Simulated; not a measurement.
**KIO3: single point with PBE**

Crystal: KIO3.

```
I K O
1.0
     3.15510    1.82160    2.67900
    -3.15510    1.82160    2.67900
     0.00000   -3.64319    2.67900
I K O
1 1 3
Direct
  0.00474 0.00474 0.00474
  0.50579 0.50579 0.50579
  0.05734 0.59998 0.03538
  0.03538 0.05734 0.59998
  0.59998 0.03538 0.05734
```

The cell comes from a database or a generator and needn't be the stable form of this composition.

```
Program             : unnamed code
Task                : single point
Functional          : PBE
Potentials or basis : built-in PAW
Cutoff              : 420 eV (not typed: the program's choice for these potentials)
k mesh              : 6 × 6 × 6
Occupations         : fermi-dirac, width 0.05 eV
Spin                : no spin polarisation
```

```yaml
Pressure: 0.3 GPa
Largest_force: 0.049 eV/Å
Band_gap_on_the_k_mesh: 2.57 eV, direct
```

Forces in eV/Å, atoms in the order of the input:
```
I    0.000  0.000 -0.031
K    0.000  0.000 -0.043
O   -0.008 -0.042  0.025
O    0.040  0.014  0.025
O   -0.032  0.027  0.025
```

Stress tensor (GPa, compression positive):
```
0.27 0.00 0.00
0.00 0.27 0.00
0.00 0.00 0.47
```

Levels at points of the mesh, in eV from the valence-band top:
| k point | band 18 | band 19 | band 20 | band 21 | band 22 | band 23 | band 24 | band 25 | band 26 | band 27 |
| --- | --- | --- | --- | --- | --- | --- | --- | --- | --- | --- |
| (0.00, 0.00, 0.00) | -1.62 | -1.37 | -1.37 | -1.37 | -1.12 | 4.97 | 6.55 | 6.55 | 7.07 | 7.56 |
| (0.00, 0.00, -0.50) | -1.89 | -1.51 | -1.40 | -1.20 | -1.10 | 4.02 | 6.15 | 6.22 | 7.31 | 8.10 |
| (0.00, -0.50, -0.50) | -2.21 | -1.45 | -1.41 | -0.77 | -0.54 | 3.20 | 3.82 | 5.92 | 7.94 | 8.34 |
| (-0.50, -0.50, -0.50) | -2.50 | -0.98 | -0.98 | -0.67 | 0.00 | 2.57 | 2.57 | 3.79 | 8.04 | 9.29 |

It took 5.1 s on 2 threads of Arm Neoverse V1, on a shared host, peak memory 0.36 GiB.

Caveat: the pressure holds a Pulay correction of +0.4 GPa for the finite cutoff; spin-orbit coupling is left out, which moves the levels of the heavy elements. PBE gaps usually lie below the measured ones, often by a third to a half.
